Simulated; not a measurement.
# ScF3: response to biaxial strain in the a-b plane

The task here is to estimate one member of a computed series from the others.

Program: an electronic-structure code. Level of theory: DFT r2SCAN, scalar-relativistic, plane waves, PAW. These are calculated values, not measurements.

2 further runs of the same task are left out: 2 set aside as unsound or not needed.

## The starting structure

Symmetry: Pm-3m, No. 221, cubic system. The conventional cell has a = 4.030 Å, b = 4.030 Å, c = 4.030 Å, α = 90.00°, β = 90.00°, γ = 90.00°. Around Sc (site symmetry m-3m) lie 6 F at 2.02 Å. Around F (site symmetry 4/mmm) lie 2 Sc at 2.02 Å.

Coordinates:

```
Sc F
1.0
     4.03031    0.00000    0.00000
     0.00000    4.03031    0.00000
     0.00000    0.00000    4.03031
Sc F
1 3
Direct
  0.00000 0.00000 0.00000
  0.50000 0.00000 0.00000
  0.00000 0.50000 0.00000
  0.00000 0.00000 0.50000
```

It is the result of an earlier relaxation at this level (volume 16.37 Å³/atom; gap on the mesh: 6.98 eV).

The first run:

The input, input.yaml:

```yaml
crystal:
  lattice:
    - [4.0303095505, 0.0, 0.0]
    - [0.0, 4.0303095505, 0.0]
    - [0.0, 0.0, 4.0303095505]
  atoms:
    - { symbol: Sc, position: [0.0, 0.0, 0.0] }
    - { symbol: F, position: [0.5, 0.0, 0.0] }
    - { symbol: F, position: [0.0, 0.5, 0.0] }
    - { symbol: F, position: [0.0, 0.0, 0.5] }
basis:
  ecutwfc: 500
kpoints:
  mp_grid: { grid: [6, 6, 6] }
hamiltonian:
  xc: r2scan
scf:
  occupations: { method: gaussian, width: 0.02 }
output:
  forces: true
  stress: true
  eigenvalues: true
```

Started as:

```sh
$ dft run input.yaml --threads 1 --pin off --max-ram 2560MiB --backend cpu --events-out ev --progress --plain --runs-dir out
```

Steps of the session up to this table: Zero strain; Seeking the band edges; The cell strained by -1.0 %; Seeking the band edges at -1.0 %; Strain +1.0 %; Band edges over the zone at +1.0 %; The cell strained by -2.0 %; Seeking the band edges at -2.0 %; The cell strained by +2.0 %; The gap over the whole zone at +2.0 %; At -3.0 %; The gap over the whole zone at -3.0 %; Strain +3.0 %; Seeking the band edges at +3.0 %.

One of the session's tables, all rows but one given; the rest of the session is left out.

It belongs to the step «Energy, stress and gap against strain». Lengths are those of the vectors of the cell that was run; stresses in GPa:

| strain (%) | ΔE (meV/atom) | a (Å) | b (Å) | c (Å) |
| --- | --- | --- | --- | --- |
| -3.0 | 27.9 | 3.909 | 3.909 | 4.049 |
| -2.0 | 12.0 | 3.950 | 3.950 | 4.042 |
| -1.0 | 2.9 | 3.990 | 3.990 | 4.036 |
| +0.0 | 0.0 | 4.030 | 4.030 | 4.030 |
| +1.0 | 2.7 | 4.071 | 4.071 | 4.024 |
| +2.0 | ? | ? | ? | ? |
| +3.0 | 22.7 | 4.151 | 4.151 | 4.014 |

**Question.** Estimate the row for strain (%) = +2.0.

Worked estimate for «ΔE (meV/atom)». A straight line through the neighbours (1.0, 2.7) and (3.0, 22.7) gives 2.7 + (22.7 − 2.7) × (2.0 − 1.0) / (3.0 − 1.0) = 12.7; a parabola fitted to 3 rows on both sides gives 10.3.

**Answer.** ΔE (meV/atom): 10.4; a (Å): 4.111; b (Å): 4.111; c (Å): 4.019. In «ΔE (meV/atom)» the line misses by +2.3 and the parabola by -0.1.

ΔE is over the unstrained cell. Stress in GPa, positive in compression, on the Cartesian axes of the input.

Time and hardware: 15 timed runs behind this (inputs of 4 atoms) needed 7.1 to 39 s of wall time each (median 15 s), on one thread of various Arm Neoverse and Intel Xeon processors. For example: r2SCAN single point, 7.1 s; r2SCAN cell relaxation (7 runs), 16 to 39 s each. Each time covers all that its run computed. The hosts were shared, so the times are rough. The program was a development build.
